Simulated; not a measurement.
# KYS2 single point

input.yaml

```yaml
crystal:
  lattice:
    - [4.045876, 0.0, 0.0]
    - [-2.022938, 3.503833, 0.0]
    - [0.0, -2.335885, 7.338703]
  atoms:
    - { symbol: "Y", position: [0.5, 0.0, 0.5] }
    - { symbol: K, position: [0.0, 0.0, 0.0] }
    - { symbol: S, position: [0.23444, 0.46888, 0.70332] }
    - { symbol: S, position: [0.76556, 0.53112, 0.29668] }
  symmetry: { tolerance: 0.0003 }
kpoints:
  mp_grid: { grid: [8, 8, 8], shift: [0, 0, 0] }
  band_path:
    path:
      - [0.0, 0.0, 0.0]
      - [0.0, 0.0, 0.5]
      - [0.63289564, -0.31644782, 0.5]
      - [0.68355218, -0.36710436, 0.18355218]
      - [0.5, 0.0, 0.0]
      - [0.0, 0.0, 0.0]
      - [0.68355218, -0.34177609, 0.0]
      - [0.65822391, -0.34177609, 0.34177609]
      - [0.5, -0.5, 0.5]
      - [0.0, 0.0, 0.0]
    npoints: 6
magnetization:
  spin_polarized: false
scf:
  occupations: { method: fermi_dirac }
  lower_state_search: "off"
  max_iter: 200
hamiltonian:
  pseudopotentials: { kind: paw }
  xc: pbe
basis:
  ecutwfc: 420
  fft_grid_basis: typed
output:
  forces: true
  stress: true
  eigenvalues: true
  bader: true
  populations: true
  elf: true
  write_potential: true
  volumetric_format: npy
  dos:
    e_range: [-12, 8]
    de: 0.05
    projected: { site_lists: { K: [K], S: [S], "Y": ["Y"] } }
checkpoint:
  read: saved_state
```

The saved state is an earlier solution for the same cell, perhaps on another mesh. 

Output (shortened):

```
Warning: crystal.lattice misses the space group found at crystal.symmetry.tolerance 3.0e-4 in a digit that the deck types, which is why this is a warning: making the lattice exact moves one of its numbers by a whole unit of that number's last typed decimal, or more. The operation that it misses by the most changes a squared length by the fraction 1.17e-6.
Pseudopotentials: kind: paw
Pseudopotential: Y, paw, valence charge 11, recommended cutoff 420 eV (normal), Y.paw
Pseudopotential: K, paw, valence charge 9, recommended cutoff 420 eV (normal), K.paw
Pseudopotential: S, paw, valence charge 6, recommended cutoff 420 eV (normal), S.paw
Functional definition: PBE
  exchange = pbe_x(kappa = kappa, mu = beta*pi^2/3)
  correlation = pbe_c(beta = beta)
Crystal: 4 atoms, lattice volume = 104.034 Å³
Basis set: ecut = 420 eV, 2017 PW (Γ), exchange–correlation on 60×60×108 points (8 copies of the dense FFT grid, shifted against one another)
Bands: 20, of which v1, the nominal top of the filled ones, is band 16 counted from 1 (15 counted from 0)
Symmetry: 12 space group operations
Space group: R-3m (ITA 166), of the structure as read, at distance tolerance 1.4e-3 Å
k-points: 65 of 512
Initial density: read from a saved state, or passed on in memory by an earlier SCF of this step, an earlier step, the calling program or the single point that the run made first
Functional: x = pbe(κ = 0.804, μ = 0.2195), c = pbe(β = 0.0667)
SCF iter   1: F=—  Δρ=1.84e-4  dr2=9.47e-5
SCF iter   2: F=—  Δρ=8.41e-5  dr2=1.75e-5
SCF iter   3: F=—  Δρ=2.60e-5  dr2=9.91e-7
SCF iter   4: F=-7198.2452 eV  Δρ=6.43e-6  dr2=5.87e-8
Free energy (F): -7198.2452 eV
Harris-Foulkes:  -7198.2452 eV  (|F-HF|=1.04e-8)
Internal energy: -7198.2452 eV  (E = F + TS)
E sigma→0 (E₀):  -7198.2452 eV
Entropy (-TS):    0.0000 eV (-0.000 meV/atom)
Fermi energy:    6.6687 eV
--- Per-component energies (eV) ---
  E_band       = -228.9243
  E_kinetic    = 774.3833
  E_local      = -1483.6615  (includes V_loc(G=0)·N_el)
  E_nonlocal   = 118.4805
  E_hartree    = 497.9394
  E_xc         = -505.3728
  E_vxc        = -542.2464  (∫ρ·V_xc dr)
  E_paw        = -4807.6708  (= ΣΔE_a)
  E_vpaw       = -91.7592  (= ΣTr[D̂ρ^β])
  E_aug_tail   = 0.0000  (compensation charges beyond the density's cutoff)
  E_ewald      = -1792.3434
  E_smearing   =  0.0000  (= −TS)
--- Forces (eV/Å), atoms counted from 1 ---
  atom   1  Y      0.0000     0.0000     0.0000
  atom   2  K      0.0000     0.0000     0.0000
  atom   3  S      0.0000     0.0000    -0.0674
  atom   4  S      0.0000     0.0000     0.0674
--- Stress (GPa, compression-positive) ---
        0.1466       0.0000       0.0000
        0.0000       0.1466       0.0000
        0.0000       0.0000       0.1415
  P = ⅓ Tr σ = 0.1449 GPa (1.449 kbar)
--- Löwdin populations: 4 sites ---
  site symbol       q [e]
     0      Y     10.2446
     1      K      8.2709
     2      S      6.6784
     3      S      6.6784
  spilling = 0.0040 (of n_electrons = 32.0000)
```

Origin: a database entry at a rescaled volume.

Run time: the run behind this (4 atoms in its input) took 26 s of wall time on one thread (processor not recorded). The program was a development build.
